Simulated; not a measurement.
Level of theory: DFT PBE, scalar-relativistic, plane waves, PAW. Settings: cutoff 420 eV, Γ-centred meshes spaced at most about 0.3 Å⁻¹, and about 0.25 Å⁻¹ or finer for metals (2π included), Gaussian smearing. No spin polarisation.

These are static total energies at zero pressure.

Two forms of ScCu were relaxed alike.

A.

```xyz
4
Lattice="3.0809 0.0000 0.0000 -1.5405 2.6681 0.0000 0.0000 0.0000 9.5411" Properties=species:S:1:pos:R:3 pbc="T T T"
Sc    0.0000    0.0000    1.5171
Sc    0.0000    0.0000    8.0240
Cu    0.0000    1.7788    3.5516
Cu    0.0000    1.7788    5.9896
```

B.

```xyz
2
Lattice="3.2587 0.0000 0.0000 0.0000 3.2587 0.0000 0.0000 0.0000 3.2587" Properties=species:S:1:pos:R:3 pbc="T T T"
Sc    1.6293    1.6293    1.6293
Cu    0.0000    0.0000    0.0000
```

Question: Which form is favoured at zero pressure, and by what margin per atom?

Answer: B is lower, by 0.60 eV/atom. A has space group P-6m2 (No. 187), 19.6 Å³/atom and no gap on its mesh; B has the caesium chloride type, space group Pm-3m (No. 221), 17.3 Å³/atom and no gap. Counting all near atoms (those within 1.25 times the shortest distance at each site; a plus sign parts nearer from farther groups), A has Sc 3+7, Cu 1+3 and B has Sc 8+6, Cu 8+6. The denser one is the lower, and pressure would at first widen the difference. Origin: A, invented; B, reached from a cell as deposited in COD, among other starts. Checks on B: no imaginary mode at Γ (other wave vectors untested).

Cells relaxed within their symmetry can be saddle points.
